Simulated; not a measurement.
Runs of the program on SrGeO3. The structure is cubic, space group Pm-3m (No. 221). Conventional cell: a = 3.857 Å, b = 3.857 Å, c = 3.857 Å, α = 90.00°, β = 90.00°, γ = 90.00°. Sr (site symmetry m-3m) has 12 O at 2.73 Å as nearest neighbours. Ge (site symmetry m-3m) has 6 O at 1.93 Å as nearest neighbours. O (site symmetry 4/mmm) is surrounded by 2 Ge at 1.93 Å. The cell comes from a database or a generator and needn't be the stable form of this composition.

| task | level | cell | k mesh | gap on the mesh (eV) | pressure (GPa) | relaxed volume (Å³/atom) |
| --- | --- | --- | --- | --- | --- | --- |
| relaxation of cell and atoms | PBEsol | relaxed | 7 × 7 × 7 | (b) | 0.0 | 11.01 |
| phonons | PBE | as given | 6 × 6 × 6 | none | - | - |
| relaxation of cell and atoms | PBE | relaxed | 7 × 7 × 7 | none | 0.0 | (a) |
| relaxation of cell and atoms | LDA | relaxed | 7 × 7 × 7 | 0.63 | 0.0 | 10.66 |

Alike in all rows: potentials or basis built-in PAW; no spin polarisation; cutoff (eV) 420; smearing fermi-dirac 0.05 eV.

**Question.** Fill in the values left out.

**Answer.** (a) 11.46; (b) 0.30.

Caveats: the plane-wave basis is chosen anew once the cell has moved, so the energies of steps on either side of that aren't comparable (some runs); odd divisions of the mesh miss points on the zone boundary, where band edges often lie, so the gap on the mesh can be too wide (some runs); the PAW data sets come from PBE, with cores solved anew for the run's functional, which leaves a small shift of forces and pressure (some runs).

A k mesh can miss the band edges, and the runs leave out spin-orbit coupling on Ge, Sr.

A gap of «none» marks a metal or a gap under the smearing width.

Wall-clock times: PBE cell relaxation (5 atoms), 8.6 s; LDA cell relaxation (5 atoms), 16 s; PBEsol cell relaxation (5 atoms), 17 s; PBE phonon run, 44 s. They ran on 2 threads of Intel Xeon at 2.5 GHz (Skylake/Cascade Lake). Launch command: `dft run input.yaml --threads 2 --pin off --max-ram 5632MiB --backend cpu --events-out ev --progress --plain --runs-dir out`. Each time covers all that its run computed. The hosts were shared with other jobs. The program was a development build.
